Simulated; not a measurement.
## TiPd (Pm-3m): electronic heat capacity and spin susceptibility from the density of states

Method: DFT r2SCAN, scalar-relativistic, plane waves, PAW.

Settings: cutoff 500 eV, Γ-centred mesh 14×14×14 on the computed 2-atom cell, Gaussian smearing of 0.10 eV; no spin polarisation.

Relaxed cell: Pm-3m, a = 3.155 Å, b = 3.155 Å, c = 3.155 Å, α = 90.00°, β = 90.00°, γ = 90.00°, 2 atoms in the primitive cell. Whether it is the stable form of this composition wasn't checked.

The density of states at the Fermi level is 2.847 states/eV in the cell of 2 atoms (1 formula unit; both spins, tetrahedra on a 21×21×21 mesh).

Question: What Sommerfeld coefficient and Pauli susceptibility does this give?

Answer: Per formula unit N(E_F) = 2.847 states/eV. γ = (π²/3) k_B² N(E_F) N_A = 2.357 mJ/(mol K²) per state/eV, so γ = 6.7 mJ/(mol K²), a mole of formula units. χ_P = μ_B² N(E_F) N_A = 3.23×10⁻⁵ emu/mol per state/eV gives 9.2×10⁻⁵ emu/mol. This is the bare band result: a measured γ of the same phase is as a rule larger by a factor 1 + λ from phonons and spin fluctuations, the spin part of χ is larger by the Stoner factor, and a measured χ also holds orbital and core terms. N(E_F) at one energy is sensitive to the mesh where the density of states has sharp peaks.

Timing: a run of the r2SCAN single point behind this (2 atoms in its input) took 25 s (wall time) on one thread of Arm Neoverse V2. Command: `dft run input.yaml --threads 1 --pin off --max-ram 2560MiB --backend cpu --events-out ev --progress --plain --runs-dir out`. The host was shared, so the time is rough. The program was a development build.
